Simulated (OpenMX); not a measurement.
# Cd (R-3m) in OpenMX: notebook

Aim: see how the results for Cd move with the level of theory and the settings. Levels: PBE+D3, LDA, PBE. Tasks: band structure, density of states.

All numbers are computed with OpenMX 3.8.5; they aren't measurements. Logs are shortened: lines on timing, memory, paths and dates and some standing lists are left out, and cuts for length are marked.

## (1) The crystal as given

Symmetry: R-3m, No. 166, trigonal system. Conventional cell: a = 3.216 Å, b = 3.216 Å, c = 7.348 Å, α = 90.00°, β = 90.00°, γ = 120.00°. Cd (site symmetry -3m) is surrounded by 12 Cd at 3.07 to 3.22 Å.

This isn't the form of Cd at room conditions, which is hcp.

## (2) Band structure, PBE+D3

run.py reads:

```python
from ase.io import read
from ase.calculators.openmx import OpenMX
from ase.calculators.mixing import SumCalculator
from dftd3.ase import DFTD3

atoms = read('Cd.cif')

def calculator():
    omx = OpenMX(
        label='Cd',
        command='openmx',
        nohup=True,
        xc='GGA-PBE',
        kpts=(11, 11, 11),
        system_currentdirectory='./',
        data_path='./DFT_DATA13',
        level_of_fileout=0,
        definition_of_atomic_species=[['Cd', 'Cd7.0-s3p2d2f1', 'Cd_PBE13']],
        atoms_speciesandcoordinates_unit='Ang',
        atoms_speciesandcoordinates=[['1', 'Cd', '0', '0', '0', 6.0, 6.0]],
        scf_spinpolarization='off',
        scf_electronictemperature=580.226,
        scf_energycutoff=500.0,
        scf_maxiter=100,
        scf_eigenvaluesolver='band',
        scf_mixing_type='rmm-diisk',
        scf_init_mixing_weight=0.05,
        scf_min_mixing_weight=0.001,
        scf_max_mixing_weight=0.3,
        scf_mixing_history=25,
        scf_mixing_startpulay=8,
        scf_criterion=1e-08,
        band_dispersion=True,
        band_nkpath=9,
        band_kpath=[['17', '0.000000', '0.000000', '0.000000', '0.500000', '0.000000', '0.000000', 'G', 'L'], ['14', '0.500000', '0.000000', '0.000000', '0.500000', '0.262451', '-0.262451', 'L', 'B1'], ['13', '0.737549', '0.500000', '0.262451', '0.500000', '0.500000', '0.500000', 'B', 'Z'], ['18', '0.500000', '0.500000', '0.500000', '0.000000', '0.000000', '0.000000', 'Z', 'G'], ['21', '0.000000', '0.000000', '0.000000', '0.381226', '0.000000', '-0.381226', 'G', 'X'], ['6', '0.618774', '0.381226', '0.000000', '0.500000', '0.500000', '0.000000', 'Q', 'F'], ['7', '0.500000', '0.500000', '0.000000', '0.618774', '0.618774', '0.262451', 'F', 'P1'], ['11', '0.618774', '0.618774', '0.262451', '0.500000', '0.500000', '0.500000', 'P1', 'Z'], ['13', '0.500000', '0.000000', '0.000000', '0.737549', '0.381226', '0.381226', 'L', 'P']],
    )
    return SumCalculator([omx, DFTD3(method='pbe', damping='d3zero')])

atoms.calc = calculator()
print('forces_eV_A', atoms.get_forces().round(6).tolist())
print('energy_eV', round(atoms.get_potential_energy(), 6))
print('dispersion_eV', round(atoms.calc.mixer.calcs[1].get_potential_energy(atoms), 6))
```

Cd.cif reads:

```cif
data_Cd
_cell_length_a 3.07354613
_cell_length_b 3.07354613
_cell_length_c 3.07354613
_cell_angle_alpha 63.09209850
_cell_angle_beta 63.09209850
_cell_angle_gamma 63.09209850
_space_group_name_H-M_alt 'P1'
_space_group_name_Hall 'P 1'
_space_group_IT_number 1
loop_
_space_group_symop_operation_xyz
'x,y,z'
loop_
_atom_site_label
_atom_site_type_symbol
_atom_site_symmetry_multiplicity
_atom_site_Wyckoff_symbol
_atom_site_fract_x
_atom_site_fract_y
_atom_site_fract_z
_atom_site_occupancy
Cd1 Cd 1 a 0.0000000000 0.0000000000 0.0000000000 1
```

Potentials or basis: OpenMX 2013 PBE set, Cd7.0-s3p2d2f1, grid cutoff 500 Ry.

The run is started by

```
$ python run.py > run.log
```

Log:

```text
Required cutoff energy (Ryd) for 3D-grids = 500.0000
      Used cutoff energy (Ryd) for 3D-grids = 499.1516, 499.1516, 499.1516
  Num. of grids of a-, b-, and c-axes = 35, 35, 35

  Num.Grid1.    35
  Num.Grid2.    35
  Num.Grid3.    35

  Cell_Volume =    148.052148918331 (Bohr^3)
  GridVol     =      0.003453111345 (Bohr^3)
  Cell vectors (bohr) of the grid cell (gtv)
    gtv_a =  0.165947428542,  0.000000000000,  0.000000000000
    gtv_b =  0.075100784972,  0.147981151287,  0.000000000000
    gtv_c =  0.075100784972,  0.046104886905,  0.140615648274
    |gtv_a| =  0.165947428542
    |gtv_b| =  0.165947428542
    |gtv_c| =  0.165947428542

***********************************************************

***********************************************************
                  SCF history at MD= 1
***********************************************************

   SCF=   1  NormRD=  1.000000000000  Uele= -4.645200479949
   SCF=   2  NormRD=  0.448406866026  Uele= -4.675385251339
   SCF=   3  NormRD=  0.392531510556  Uele= -4.707150733808
   SCF=   4  NormRD=  0.201340647278  Uele= -4.826542149451
   SCF=   5  NormRD=  0.121096707802  Uele= -4.890444094318
   SCF=   6  NormRD=  0.086342408694  Uele= -4.918465930892
   SCF=   7  NormRD=  0.063376425444  Uele= -4.931722544710
   SCF=   8  NormRD=  0.046183098292  Uele= -4.938560483168
   SCF=   9  NormRD=  0.003877056835  Uele= -4.947994172636
   SCF=  10  NormRD=  0.000128400717  Uele= -4.949582793901
   SCF=  11  NormRD=  0.000010094874  Uele= -4.949566817419
   SCF=  12  NormRD=  0.000000405222  Uele= -4.949573338537
   SCF=  13  NormRD=  0.000000074510  Uele= -4.949573093852
   SCF=  14  NormRD=  0.000000001502  Uele= -4.949573139512
   SCF=  15  NormRD=  0.000000000035  Uele= -4.949573140428

***********************************************************
        Total energy (Hartree) at MD = 1
***********************************************************

  Uele.         -4.949573140428

  Ukin.         39.074147183265
  UH0.        -621.556989389605
  UH1.           0.003133248124
  Una.         -30.576113642724
  Unl.          -2.825158216720
  Uxc0.         -7.677719877354
  Uxc1.         -7.677719877354
  Ucore.       577.956742208667
  Uhub.          0.000000000000
  Ucs.           0.000000000000
  Uzs.           0.000000000000
  Uzo.           0.000000000000
  Uef.           0.000000000000
  UvdW           0.000000000000
  Utot.        -53.279678363702

  Note:
[... 19 lines left out ...]
  (see also PRB 72, 045121(2005) for the energy contributions)

  Chemical potential (Hartree)      -0.120890358192

***********************************************************
           Eigenvalues (Hartree) of SCF KS-eq.
***********************************************************

   Chemical Potential (Hatree) =  -0.12089035819232
   Number of States            =  11.99999999999998
   Eigenvalues
              Up-spin           Down-spin

   kloop=0
   k1=  -0.45454 k2=  -0.45455 k3=  -0.45454

    1   -0.47185354645699  -0.47185354645699
    2   -0.45424695632515  -0.45424695632515
    3   -0.45424693540610  -0.45424693540610
    4   -0.42254830112376  -0.42254830112376
    5   -0.42254825794817  -0.42254825794817
    6   -0.21821955015687  -0.21821955015687
    7   -0.10398319218234  -0.10398319218234
    8    0.30701625838534   0.30701625838534
    9    0.30701725864688   0.30701725864688
   10    0.33852825143966   0.33852825143966
   11    0.48403668190155   0.48403668190155
   12    0.48403749203053   0.48403749203053
   13    0.65478508089451   0.65478508089451
   [... 13 higher levels ...]

   kloop=1
   k1=  -0.45454 k2=  -0.45455 k3=  -0.36363

    1   -0.46944468635423  -0.46944468635423
    2   -0.45491252245821  -0.45491252245821
    3   -0.45168177635408  -0.45168177635408
    4   -0.42889826637148  -0.42889826637148
    5   -0.42214626176146  -0.42214626176146
    6   -0.23596729393446  -0.23596729393446
    7   -0.06548512069506  -0.06548512069506
    8    0.26672121215785   0.26672121215785
    9    0.27187114046806   0.27187114046806
   10    0.31892345857200   0.31892345857200
   11    0.52993377654454   0.52993377654454
   12    0.53584804427963   0.53584804427963
   13    0.64645923390499   0.64645923390499
   [... 13 higher levels ...]

   [... 663 further k-points ...]

   kloop=665
   k1=   0.00000 k2=  -0.00000 k3=   0.00000

    1   -0.45689723441838  -0.45689723441838
    2   -0.45689718990584  -0.45689718990584
    3   -0.44991968796323  -0.44991968796323
    4   -0.43801620763050  -0.43801620763050
    5   -0.43661279242840  -0.43661279242840
    6   -0.43661278619237  -0.43661278619237
    7    0.37721585179908   0.37721585179908
    8    0.40246495421678   0.40246495421678
    9    0.40246498199507   0.40246498199507
   10    0.51059308703416   0.51059308703416
   11    0.56713364941728   0.56713364941728
   12    0.56713367475667   0.56713367475667
   13    0.65955085458087   0.65955085458087
   [... 13 higher levels ...]

***********************************************************
                   Mulliken populations
***********************************************************

  Total spin moment (muB)   0.000000000

                    Up spin      Down spin     Sum           Diff
      1   Cd      6.000000000  6.000000000  12.000000000   0.000000000

 Sum of MulP: up   =     6.00000 down          =     6.00000
              total=    12.00000 ideal(neutral)=    12.00000

  Decomposed Mulliken populations

    1   Cd          Up spin      Down spin     Sum           Diff
            multiple
  s           0    0.581516376  0.581516376   1.163032751   0.000000000
   sum over m      0.581516376  0.581516376   1.163032751   0.000000000
  s           1   -0.005960680 -0.005960680  -0.011921361   0.000000000
   sum over m     -0.005960680 -0.005960680  -0.011921361   0.000000000
  s           2   -0.000396102 -0.000396102  -0.000792204   0.000000000
   sum over m     -0.000396102 -0.000396102  -0.000792204   0.000000000
   sum over m+mul  0.575159593  0.575159593   1.150319187   0.000000000
  px          0    0.141292640  0.141292640   0.282585280   0.000000000
  py          0    0.133893733  0.133893733   0.267787466   0.000000000
  pz          0    0.131768218  0.131768218   0.263536436   0.000000000
   sum over m      0.406954591  0.406954591   0.813909182   0.000000000
  px          1   -0.005819647 -0.005819647  -0.011639295   0.000000000
  py          1   -0.006758095 -0.006758095  -0.013516191   0.000000000
  pz          1   -0.007027741 -0.007027741  -0.014055483   0.000000000
   sum over m     -0.019605484 -0.019605484  -0.039210968   0.000000000
   sum over m+mul  0.387349107  0.387349107   0.774698214   0.000000000
  d3z^2-r^2   0    0.987073347  0.987073347   1.974146695   0.000000000
  dx^2-y^2    0    0.987476085  0.987476085   1.974952169   0.000000000
  dxy         0    0.988139381  0.988139381   1.976278762   0.000000000
  dxz         0    0.988957306  0.988957306   1.977914613   0.000000000
  dyz         0    0.989403542  0.989403542   1.978807084   0.000000000
   sum over m      4.941049662  4.941049662   9.882099323   0.000000000
  d3z^2-r^2   1    0.005465909  0.005465909   0.010931819   0.000000000
  dx^2-y^2    1    0.007092572  0.007092572   0.014185143   0.000000000
  dxy         1    0.007084703  0.007084703   0.014169405   0.000000000
  dxz         1    0.008664077  0.008664077   0.017328154   0.000000000
  dyz         1    0.008749470  0.008749470   0.017498939   0.000000000
   sum over m      0.037056730  0.037056730   0.074113461   0.000000000
   sum over m+mul  4.978106392  4.978106392   9.956212784   0.000000000
  f5z^2-3r^2  0    0.010387031  0.010387031   0.020774062   0.000000000
  f5xz^2-xr^2 0    0.007064503  0.007064503   0.014129005   0.000000000
  f5yz^2-yr^2 0    0.006616852  0.006616852   0.013233704   0.000000000
  fzx^2-zy^2  0    0.008964332  0.008964332   0.017928664   0.000000000
  fxyz        0    0.009126665  0.009126665   0.018253329   0.000000000
  fx^3-3*xy^2 0    0.006850682  0.006850682   0.013701364   0.000000000
  f3yx^2-y^3  0    0.010374844  0.010374844   0.020749687   0.000000000
   sum over m      0.059384908  0.059384908   0.118769816   0.000000000
   sum over m+mul  0.059384908  0.059384908   0.118769816   0.000000000

***********************************************************
       xyz-coordinates (Ang) and forces (Hartree/Bohr)
***********************************************************

<coordinates.forces
  1
    1    Cd     0.00000   0.00000   0.00000  -0.000000000000 -0.000000000000 -0.000000000000
coordinates.forces>

***********************************************************
       Fractional coordinates of the final structure
***********************************************************

     1     Cd     0.00000000000000   0.00000000000000   0.00000000000000
```

Wall time 67 s (1 thread of Arm Neoverse V1, shared host); peak memory 0.67 GiB.

What came out:

```
Free energy                : -1450.1483 eV
Band gap along the path    : none (metal or under the smearing width)
Dispersion energy per atom : -0.332 eV
```

Levels at the corners of the path, in eV from the Fermi level:
```csv
point,band 4,band 5,band 6,band 7,band 8,band 9
Γ,-8.63,-8.59,-8.59,13.55,14.24,14.24
L,-8.33,-8.21,-2.45,-1.50,12.58,12.71
B1|B,-8.57,-8.15,1.95,2.07,2.41,3.87
Z,-8.19,-8.19,-1.95,-0.35,11.59,11.59
Γ,-8.63,-8.59,-8.59,13.55,14.24,14.24
X|Q,-8.43,-8.27,0.58,0.97,2.42,8.86
F,-8.17,-8.11,-0.81,1.51,6.10,7.64
P1,-8.56,-8.26,0.88,1.57,2.48,7.75
Z|L,-8.19,-8.19,-1.95,-0.35,11.59,11.59
P,-8.56,-8.26,0.88,1.57,2.48,7.75
```

Caveat: the basis of atomic orbitals isn't converged, which shifts pressures, moduli and gaps; pairwise dispersion overbinds metals, which lowers pressure and volume.

## (3) Density of states, LDA

Cd.dat reads:

```
System.CurrrentDirectory             ./
System.Name                          Cd
DATA.PATH                            ./DFT_DATA13
level.of.stdout                      1
level.of.fileout                     0
Species.Number                       1
<Definition.of.Atomic.Species
  Cd  Cd9.0-s3p2d2           Cd_CA13
Definition.of.Atomic.Species>

Atoms.Number                         1
Atoms.SpeciesAndCoordinates.Unit     AU
<Atoms.SpeciesAndCoordinates
    1  Cd    0.0000000000    0.0000000000    0.0000000000   6.000  6.000
Atoms.SpeciesAndCoordinates>

Atoms.UnitVectors.Unit               AU
<Atoms.UnitVectors
     3.0387346967    1.7544142952    4.6284824054
    -3.0387346967    1.7544142952    4.6284824054
     0.0000000000   -3.5088285904    4.6284824054
Atoms.UnitVectors>

scf.XcType                           LDA
scf.SpinPolarization                 off
scf.ElectronicTemperature            580.226
scf.energycutoff                     500.0
scf.maxIter                          100
scf.EigenvalueSolver                 band
scf.Kgrid                            11 11 11
scf.Mixing.Type                      rmm-diisk
scf.Init.Mixing.Weight               0.05
scf.Min.Mixing.Weight                0.001
scf.Max.Mixing.Weight                0.3
scf.Mixing.History                   25
scf.Mixing.StartPulay                8
scf.criterion                        1.0e-8
scf.stress.tensor                    on
MD.Type                              nomd
Dos.fileout                          on
Dos.Erange                           -15.0 15.0
Dos.Kgrid                            14 14 14
```

dos.in reads:

```
2
0.1
1
```

pdos.in reads:

```
2
0.1
2
1
```

Potentials or basis: OpenMX 2013 LDA set, Cd9.0-s3p2d2, grid cutoff 500 Ry.

The run is started by

```
$ openmx Cd.dat -nt 1 > Cd.std
$ DosMain Cd.Dos.val Cd.Dos.vec < dos.in
$ DosMain Cd.Dos.val Cd.Dos.vec < pdos.in
```

Run time: 2.4 min. Hardware: 1 thread of Arm Neoverse V1, shared host; peak memory 1.2 GiB.

The run converged. Its results:

| Item | Value |
| --- | --- |
| Free energy | -1445.5709 eV |
| Pressure | -10.7 GPa |
| Band gap on the k mesh | none (metal or under the smearing width) |

Levels at points of the mesh, in eV from the Fermi level:
```csv
k point,band 3,band 4,band 5,band 6,band 7,band 8,band 9,band 10
"(0.00, 0.00, 0.00)",-8.52,-8.32,-8.02,-8.02,15.66,15.66,18.32,19.04
```

States per cell in windows of 0.5 eV (zero at the Fermi level; states under -8 eV left out):
```csv
from (eV),total,Cd1_d,Cd1_s,Cd1_p
-8.0,3.36,3.30,0.04,0.02
-7.5,0.15,0.09,0.05,0.01
-7.0,0.08,0.01,0.05,0.01
-6.5,0.07,0.01,0.04,0.02
-6.0,0.11,0.02,0.06,0.03
-5.5,0.08,0.01,0.04,0.03
-5.0,0.12,0.02,0.06,0.04
-4.5,0.10,0.01,0.04,0.04
-4.0,0.13,0.02,0.05,0.06
-3.5,0.14,0.02,0.05,0.06
-3.0,0.13,0.02,0.04,0.07
-2.5,0.15,0.02,0.04,0.08
-2.0,0.16,0.02,0.05,0.10
-1.5,0.15,0.02,0.04,0.08
-1.0,0.17,0.02,0.06,0.09
-0.5,0.26,0.02,0.13,0.10
0.0,0.31,0.03,0.23,0.05
0.5,0.31,0.04,0.19,0.08
1.0,0.27,0.03,0.20,0.05
1.5,0.37,0.04,0.27,0.07
2.0,0.34,0.04,0.24,0.07
2.5,0.37,0.05,0.26,0.06
3.0,0.30,0.06,0.20,0.05
3.5,0.37,0.08,0.18,0.11
4.0,0.36,0.06,0.22,0.08
4.5,0.35,0.06,0.20,0.09
5.0,0.30,0.07,0.11,0.12
5.5,0.33,0.06,0.13,0.14
6.0,0.29,0.06,0.06,0.17
6.5,0.32,0.07,0.10,0.16
7.0,0.28,0.05,0.07,0.16
7.5,0.29,0.06,0.05,0.18
```

Caveat: the basis of atomic orbitals isn't converged, which shifts pressures, moduli and gaps.

## (4) Density of states, PBE, non-collinear spin, zero start, spin-orbit coupling

Cd.dat reads:

```
System.CurrrentDirectory             ./
System.Name                          Cd
DATA.PATH                            ./DFT_DATA13
level.of.stdout                      1
level.of.fileout                     1
Species.Number                       1
<Definition.of.Atomic.Species
  Cd  Cd7.0-s3p2d1           Cd_PBE13
Definition.of.Atomic.Species>

Atoms.Number                         1
Atoms.SpeciesAndCoordinates.Unit     AU
<Atoms.SpeciesAndCoordinates
    1  Cd    0.0000000000    0.0000000000    0.0000000000   6.000  6.000     0.00    0.00    0.00    0.00  0  off
Atoms.SpeciesAndCoordinates>

Atoms.UnitVectors.Unit               AU
<Atoms.UnitVectors
     3.0387346967    1.7544142952    4.6284824054
    -3.0387346967    1.7544142952    4.6284824054
     0.0000000000   -3.5088285904    4.6284824054
Atoms.UnitVectors>

scf.XcType                           GGA-PBE
scf.SpinPolarization                 nc
scf.SpinOrbit.Coupling               on
scf.ElectronicTemperature            580.226
scf.energycutoff                     500.0
scf.maxIter                          100
scf.EigenvalueSolver                 band
scf.Kgrid                            7 7 7
scf.Mixing.Type                      rmm-diisk
scf.Init.Mixing.Weight               0.05
scf.Min.Mixing.Weight                0.001
scf.Max.Mixing.Weight                0.3
scf.Mixing.History                   25
scf.Mixing.StartPulay                8
scf.criterion                        1.0e-7
MD.Type                              nomd
Dos.fileout                          on
Dos.Erange                           -15.0 15.0
Dos.Kgrid                            9 9 9
```

dos.in reads:

```
1
1
```

pdos.in reads:

```
1
2
1
```

Potentials or basis: OpenMX 2013 PBE set, Cd7.0-s3p2d1, grid cutoff 500 Ry.

The run is started by

```
$ openmx Cd.dat -nt 1 > Cd.std
$ DosMain Cd.Dos.val Cd.Dos.vec < dos.in
$ DosMain Cd.Dos.val Cd.Dos.vec < pdos.in
```

Wall time 51 s (1 thread of Arm Neoverse V1, shared host); peak memory 0.62 GiB.

The run converged. Its results:

* Free energy: -1449.8322 eV
* Band gap on the k mesh: none (metal or under the smearing width)
* Net moment: 0.00 μB per cell

Levels at points of the mesh, in eV from the Fermi level:
| k point | band 9 | band 10 | band 11 | band 12 | band 13 | band 14 | band 15 | band 16 |
| --- | --- | --- | --- | --- | --- | --- | --- | --- |
| (0.00, 0.00, 0.00) | -8.77 | -8.77 | -8.66 | -8.66 | 14.89 | 14.89 | 15.76 | 15.76 |

States per cell in windows of 1 eV (zero at the Fermi level; states under -8 eV left out):
```tsv
from (eV)	total	Cd1_p	Cd1_s	Cd1_d
-8.0	0.12	0.01	0.10	0.01
-7.0	0.16	0.03	0.12	0.01
-6.0	0.20	0.05	0.14	0.01
-5.0	0.23	0.08	0.14	0.01
-4.0	0.30	0.14	0.15	0.01
-3.0	0.35	0.19	0.15	0.01
-2.0	0.31	0.18	0.12	0.01
-1.0	0.30	0.19	0.10	0.01
0.0	0.27	0.17	0.10	0.01
1.0	0.38	0.23	0.13	0.01
2.0	0.40	0.24	0.15	0.01
3.0	0.39	0.27	0.11	0.01
4.0	0.38	0.29	0.09	0.00
5.0	0.45	0.37	0.07	0.00
6.0	0.44	0.39	0.05	0.00
7.0	0.52	0.48	0.04	0.00
```

Caveat: total energies with and without spin-orbit coupling shouldn't be compared in this program; the basis of atomic orbitals isn't converged, which shifts pressures, moduli and gaps.

## (5) The runs side by side

| task | level | potentials or basis | spin | k mesh | SCF threshold | k mesh for the DOS | gap on the mesh (eV) |
| --- | --- | --- | --- | --- | --- | --- | --- |
| band structure | PBE+D3 | OpenMX 2013 PBE set, Cd7.0-s3p2d2f1, grid cutoff 500 Ry | off | 11 × 11 × 11 | 1e-08 Ha | - | - |
| density of states | LDA | OpenMX 2013 LDA set, Cd9.0-s3p2d2, grid cutoff 500 Ry | off | 11 × 11 × 11 | 1e-08 Ha | 14 × 14 × 14 | none |
| density of states | PBE | OpenMX 2013 PBE set, Cd7.0-s3p2d1, grid cutoff 500 Ry | non-collinear, zero start, SOC | 7 × 7 × 7 | 1e-07 Ha | 9 × 9 × 9 | none |

Alike in all rows: cell as given; smearing fermi-dirac 0.05 eV.

Caveats: the basis of atomic orbitals isn't converged, which shifts pressures, moduli and gaps; pairwise dispersion overbinds metals, which lowers pressure and volume (some runs); total energies with and without spin-orbit coupling shouldn't be compared in this program (some runs).

Total energies depend on the potentials used, so only differences within one code and one set of settings carry meaning.
